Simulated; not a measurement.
SrIr2 (Fd-3m)

Computed with DFT PBE, scalar-relativistic, plane waves, PAW.

Settings: cutoff 420 eV, Γ-centred mesh 8×8×8 on the computed 6-atom cell, Gaussian smearing of 0.10 eV; no spin polarisation.

The structure is relaxed at this level of theory with its symmetry kept. Whether it is the stable form of this composition wasn't checked.

```cif
data_structure
_symmetry_space_group_name_H-M 'Fd-3m:1'
_symmetry_Int_Tables_number 227
_cell_length_a 7.7454
_cell_length_b 7.7454
_cell_length_c 7.7454
_cell_angle_alpha 90.000
_cell_angle_beta 90.000
_cell_angle_gamma 90.000
_cell_volume 464.66
loop_
_atom_site_label
_atom_site_type_symbol
_atom_site_symmetry_multiplicity
_atom_site_Wyckoff_symbol
_atom_site_fract_x
_atom_site_fract_y
_atom_site_fract_z
_atom_site_occupancy
Sr1 Sr 8 a 0.50000 0.00000 0.50000 1
Ir1 Ir 16 d 0.12500 0.62500 0.12500 1
```

(1) Formation energy from the elements' standard states (uncorrected)?

(2) Density of states at the Fermi level?

(3) Löwdin character within 0.5 eV of the Fermi level?

(4) Bulk modulus?

(5) Its pressure derivative?

(6) Bader charges (e)?

Spin-orbit coupling is left out, which matters for the bands of heavy elements.

Results:

(1) -0.255 eV/atom.

(2) 7.79 states/eV per cell.

(3) Ir 5d 92 %, unprojected 5 %.

(4) 148 GPa.

(5) 4.8.

(6) Sr (2 in the cell) 1.28, Ir (4 in the cell) -0.64.

Timing: 11 of the runs behind this took 2.9 to 85 s of wall time each (median 9.6 s), on 1 to 2 threads (processor not recorded). For example: PBE single point (8 runs), 6.8 to 85 s each on one thread; PBE cell relaxation, 52 s on one thread. This isn't a like-for-like benchmark. The program was a development build.
